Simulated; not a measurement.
The calculation used DFT PBE, scalar-relativistic, plane waves, PAW.

Settings: cutoff 420 eV, Γ-centred mesh 8×8×8 on the computed 6-atom cell, Gaussian smearing of 0.10 eV; no spin polarisation.

```xyz
6
Lattice="0.0000 3.7777 3.7777 3.7777 0.0000 3.7777 3.7777 3.7777 0.0000" Properties=species:S:1:pos:R:3 pbc="T T T"
Sc    3.7777    3.7777    3.7777
Sc    5.6665    5.6665    5.6665
Al    0.9444    0.9444    0.9444
Al    0.9444    2.8332    2.8332
Al    2.8332    0.9444    2.8332
Al    2.8332    2.8782    0.9444
```

Problem. Is this geometry at equilibrium? Which atom feels the largest force?

Solution. It isn't. Atom 6 (Al) feels (-0.10, -0.32, 0.10) eV/Å, 0.351 eV/Å in size.

Problem. Give all forces and the stress.

Solution.
```
atom Fx Fy Fz
 Sc1  -0.005   0.040   0.005
 Sc2  -0.006   0.044   0.006
 Al3   0.116   0.111   0.003
 Al4   0.003   0.012  -0.003
 Al5  -0.003   0.111  -0.116
 Al6  -0.105  -0.318   0.105
```
Stress (GPa, compression positive):
```
 1.14  0.01  0.01
 0.01  1.15 -0.01
 0.01 -0.01  1.14
```

Cost: 1 run of about 1.3 core-minutes, on Arm Neoverse N1 (shared hosts).